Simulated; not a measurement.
## NaCl (Pm-3m), a vibration from a frozen displacement

The calculation used DFT LDA, scalar-relativistic, plane waves, PAW. The runs took a 420 eV cutoff, a Γ-centred 6×6×6 mesh and Gaussian smearing (0.05 eV). No spin polarisation. Energies are free energies at this smearing, counted from the undisturbed cell; pressure is positive in compression.

The undisturbed cell (as given, not relaxed at this level; it stands at -3.1 GPa; this CsCl-type form isn't the usual structure):

```
CELL_PARAMETERS angstrom
3.50219 0.00000 0.00000
0.00000 3.50219 0.00000
0.00000 0.00000 3.50219
ATOMIC_POSITIONS crystal
Na 0.00000 0.00000 0.00000
Cl 0.50000 0.50000 0.50000
```

Every Cl atom is moved by x along the Cartesian unit vector (-0.577, -0.577, -0.577); the cell and all other atoms stay fixed. The cell's volume is 42.96 Å³; the moved atoms weigh 35.450 u together and the others 22.990 u. Some rows repeat others by symmetry and weren't run.

```csv
x (Å),ΔE (meV/cell),total force on the moved atoms along the move (eV/Å),pressure (GPa)
-0.2000,3.06,0.0405,-2.7940
-0.1750,2.17,0.0314,-2.8629
-0.1500,1.48,0.0239,-2.9222
-0.1250,0.96,0.0177,-2.9719
-0.1000,0.58,0.0128,-3.0121
-0.0750,0.31,0.0088,-3.0432
-0.0500,0.13,0.0055,-3.0653
-0.0250,0.03,0.0026,-3.0782
0.0000,0.00,0.0000,-3.0826
0.0250,0.03,-0.0026,-3.0782
0.0500,0.13,-0.0055,-3.0653
0.0750,0.31,-0.0088,-3.0432
0.1000,0.58,-0.0128,-3.0121
0.1250,0.96,-0.0177,-2.9719
0.1500,1.48,-0.0239,-2.9222
0.1750,2.17,-0.0314,-2.8629
0.2000,3.06,-0.0405,-2.7940
```

Question: What frequency belongs to this motion?

Answer: The force constant is k = −dF/dx = 0.104 eV/Å², from the parabola through x = -0.0250, 0 and 0.0250. In every cell the moved atoms swing against the rest, so the mass is μ = m₁m₂/(m₁ + m₂) = 13.946 u, and ν̃ = 521.5 cm⁻¹ × √(|k|/μ) = 45 cm⁻¹, at this cell's pressure of -3.1 GPa. To first order in x, and within 1 %, the force on every atom lies along the move and, within each of the two groups, in proportion to the atom's mass, so this is itself a mode at the zone centre of this cell, taken without macroscopic field (the transverse frequency in a polar insulator).

Question: How far does the harmonic law reach?

Answer: At x = -0.200 Å, kx²/2 = 2.08 meV against the computed 3.06 meV (+47.4 %): the well stiffens in this direction at large amplitude.

Cost: 9 of the runs behind this (LDA single point; inputs of 2 atoms) took 0.83 to 1.6 s of wall time each (median 1.5 s), on one thread (processor not recorded). The program was a development build.
